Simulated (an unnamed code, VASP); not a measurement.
**Two plane-wave programs on CdH2O2**

The input INCAR:

```
PREC = Accurate
ENCUT = 520
EDIFF = 1E-6
ISMEAR = 0
SIGMA = 0.05
LREAL = False
LASPH = True
NELM = 100
ALGO = Normal
ISIF = 2
LWAVE = False
LCHARG = True
GGA = PE
IVDW = 12
LELF = True
LVHAR = True
NBANDS = 21
```

The input KPOINTS:

```
regular mesh
0
Gamma
  9 9 6
```

The input POSCAR:

```
CdH2O2
1.0
    3.5155259648      0.0000000000      0.0000000000
   -1.7577629824      3.0445347931      0.0000000000
    0.0000000000      0.0000000000      4.7126239794
Cd H O
1 2 2
Direct
    0.0000000000      0.0000000000      0.0000000000
    0.6666666667      0.3333333333      0.5509607200
    0.3333333333      0.6666666667      0.4490392800
    0.6666666667      0.3333333333      0.7593720000
    0.3333333333      0.6666666667      0.2406280000
```

Input for the unnamed code:

```yaml
crystal:
  lattice:
    - [3.5155259648, 0.0, 0.0]
    - [-1.7577629824, 3.0445347931, 0.0]
    - [0.0, 0.0, 4.7126239794]
  atoms:
    - { symbol: Cd, position: [0.0, 0.0, 0.0] }
    - { symbol: H, position: [0.6666666667, 0.3333333333, 0.55096072] }
    - { symbol: H, position: [0.3333333333, 0.6666666667, 0.44903928] }
    - { symbol: O, position: [0.6666666667, 0.3333333333, 0.759372] }
    - { symbol: O, position: [0.3333333333, 0.6666666667, 0.240628] }
basis:
  ecutwfc: 420
kpoints:
  mp_grid: { grid: [9, 9, 6] }
hamiltonian:
  xc: pbe
  dispersion: d3bj
scf:
  occupations: { method: gaussian, width: 0.05 }
output:
  forces: true
  stress: true
  eigenvalues: true
```

Change from the starting cell: strain +0.000 along x and y, +0.015 along z, atoms carried along.

Alike in both runs: task single point; functional PBE; dispersion D3(BJ); k mesh 9 × 9 × 6; occupations gaussian, width 0.05 eV; no spin polarisation.

|  | VASP | unnamed code |
| --- | --- | --- |
| version | VASP 6.6.1 | unnamed code |
| potentials or method | VASP PAW PBE potentials, release 64 (Cd, H, O) | scalar-relativistic, plane waves, PAW |
| plane-wave cutoff (eV) | 520 | 420 |
| valence electrons in the cell | 26 | 34 |

```tsv
	VASP	unnamed code	unnamed code less VASP
gap on the k mesh at the Fermi level (eV)	1.70	1.71	+0.012
least direct gap on the mesh (eV)	2.01	2.02	+0.011
pressure (GPa)	-0.3	-1.0	-0.69
largest component of the traceless stress (GPa)	2.70	2.95	+0.250
rms of the force components (eV/Å)	0.157	0.192	+0.0352
```

Atom by atom the forces differ by 0.039 eV/Å (rms over components). The functional is the same, so the differences come from potentials, cutoffs and numerics. The two sets of potentials don't hold the same shells in valence.

Caveats: an odd mesh through Γ misses points on the zone boundary, where band edges often lie.
